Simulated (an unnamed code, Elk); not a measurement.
**WS2: changing the functional**

```
CELL_PARAMETERS angstrom
3.18000 0.00000 0.00000
-1.59000 2.75396 0.00000
0.00000 0.00000 12.50000
ATOMIC_POSITIONS crystal
W 0.66667 0.33333 0.75000
W 0.33333 0.66667 0.25000
S 0.66667 0.33333 0.37500
S 0.33333 0.66667 0.87500
S 0.66667 0.33333 0.12500
S 0.33333 0.66667 0.62500
```

Kept alike: task band structure; k mesh 10 × 10 × 3; occupations fermi-dirac, width 0.05 eV; no spin polarisation. Program: Elk, all-electron APW+lo. The mesh is that of the run's cell of 6 atoms. No spin-orbit coupling.

| functional | band gap (eV) |
| --- | --- |
| LDA | 0.970 |
| PBE | 1.047 |
| PBEsol | 1.003 |

Gaps are the smaller of the mesh's and the band path's.

Task: What does the functional change here?

Result: The band gap runs from 0.970 (LDA) to 1.047 eV (PBE). From PBE: LDA -0.077; PBEsol -0.044. A twin series (unnamed code, all-electron LAPW, scalar-relativistic) moves it by +0.0331 between LDA and PBEsol, against +0.0330 eV here.
